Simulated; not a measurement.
## LDA, PBE, PBEsol and r²SCAN on SrHg

```
Sr Hg
1.0
     3.95500    0.00000    0.00000
     0.00000    3.95500    0.00000
     0.00000    0.00000    3.95500
Sr Hg
1 1
Direct
  0.50000 0.50000 0.50000
  0.00000 0.00000 0.00000
```

Atom numbers follow the list: Sr1, Hg2.

The cell is COD entry 1523313, as deposited and not checked against the literature; nothing was relaxed.

Spin–orbit coupling is left out, though it moves levels of the heavy atoms by tenths of an eV or more.

One fixed cell is solved with several functionals by full-potential LAPW, scalar-relativistically. A positive pressure means that the functional wants a larger cell.

Numerical set-up: a Γ-centred 8×8×8 k mesh, Fermi–Dirac smearing of 0.08 eV, basis error target 1 meV/atom, no spin polarisation.

```tsv
setting	P (GPa)	lowest level at Γ above −25 eV, from the valence-band top or, without a gap, the Fermi level (eV)
PBE	?	-17.74
LDA	-2.64	-17.61
PBEsol	-0.93	-17.61
r²SCAN	?	-18.56
```

(1) Give the missing entry: row "r²SCAN", column "P (GPa)".

(2) Give the missing entry: row "PBE", column "P (GPa)".

Results:

(1) 0.20.

(2) 1.31.

Run times: 4 timed runs behind this (inputs of 2 atoms) took 9.8 to 13 s of wall time each, on one thread (processor not recorded). Launch command of the longest: `dft run input.yaml --threads 1 --pin off --max-ram 2048MiB --backend cpu --events-out ev --progress --plain --runs-dir out`. The program was a development build.
